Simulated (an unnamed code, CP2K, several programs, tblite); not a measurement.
Energy against volume for PdP2 (C2/c) from a database structure, at fixed shape and fractional coordinates, computed by several methods (PBE and r2SCAN, where shown, with plane waves in the unnamed code); the cell shown is that of r2SCAN. With free coordinates or axes held, a curve is too stiff, and on another method's shape its minimum isn't the method's own volume. It is monoclinic, C2/c (No. 15); conventional cell a = 6.892 Å, b = 5.864 Å, c = 5.886 Å, β = 121.7°, 16.87 Å³ an atom. Around P lie 2 P at 2.21–2.23 Å and 2 Pd at 2.35 Å; around Pd lie 4 P at 2.35 Å. Spin-unpolarised throughout; all numbers are computed. Energies count from each curve's lowest point; fits are third-order Birch-Murnaghan.

```
P Pd
1.0
     3.44593   -2.93219   -0.00012
     3.44593    2.93219   -0.00012
    -3.09177    0.00000    5.00914
P Pd
4 2
Cartesian
  0.2511 0.7278 1.6731
  5.0949 0.7278 0.8312
  -1.2948 -0.7278 4.1777
  3.5490 -0.7278 3.3358
  0.1771 -1.4661 2.5045
  1.7230 1.4661 -0.0001
```

PBE/SZV (CP2K), on the shape of the cell shown:

| V (Å³/atom) | E (meV/atom) |
| --- | --- |
| 14.846 | 654.98 |
| 15.858 | 367.73 |
| 16.871 | 179.48 |
| 17.883 | 63.38 |
| 18.895 | 0.00 |

The lowest point is an end point, so the minimum isn't bracketed.

Q: PBE, on the shape of its own relaxed cell, gives

| V (Å³/atom) | E (meV/atom) |
| --- | --- |
| 16.105 | 27.37 |
| 16.619 | 6.42 |
| 17.133 | 0.00 |
| 17.647 | 5.79 |
| 18.161 | 21.81 |

What equilibrium volume and bulk modulus follow?

A: V₀ = 17.13 Å³ an atom and B₀ = 126 GPa.

light PBE (260 eV, its own mesh), on the shape of the cell shown:
```tsv
V (Å³/atom)	E (meV/atom)
15.521	78.12
16.196	33.85
16.871	0.00
17.545	14.77
18.220	21.22
18.895	71.13
```
The points scatter about a smooth fit, as a low cutoff and a light mesh can make them, so no fit is quoted.

Q: GFN1-xTB (tblite), on the shape of the cell shown, as a cluster of 96 atoms at the zone centre, gives

| V (Å³/atom) | E (meV/atom) |
| --- | --- |
| 14.846 | 87.04 |
| 15.858 | 11.90 |
| 16.871 | 0.00 |
| 17.883 | 32.62 |
| 18.895 | 97.04 |

What equilibrium volume and bulk modulus follow?

A: V₀ = 16.59 Å³ an atom and B₀ = 126 GPa.

Q: GFN2-xTB (tblite), on the shape of the cell shown, as a cluster of 96 atoms at the zone centre, gives

| V (Å³/atom) | E (meV/atom) |
| --- | --- |
| 14.846 | 98.66 |
| 15.858 | 19.05 |
| 16.871 | 0.00 |
| 17.883 | 23.88 |
| 18.895 | 78.83 |

What equilibrium volume and bulk modulus follow?

A: V₀ = 16.76 Å³ an atom and B₀ = 116 GPa.

Wall-clock times, where recorded: PBE single point in the unnamed code (11 runs, 6 atoms), 0.58 to 5 s each on 2 threads. They ran on Arm Neoverse V1. Each time covers all that its run computed. The hosts were shared with other jobs. The unnamed code was a development build.
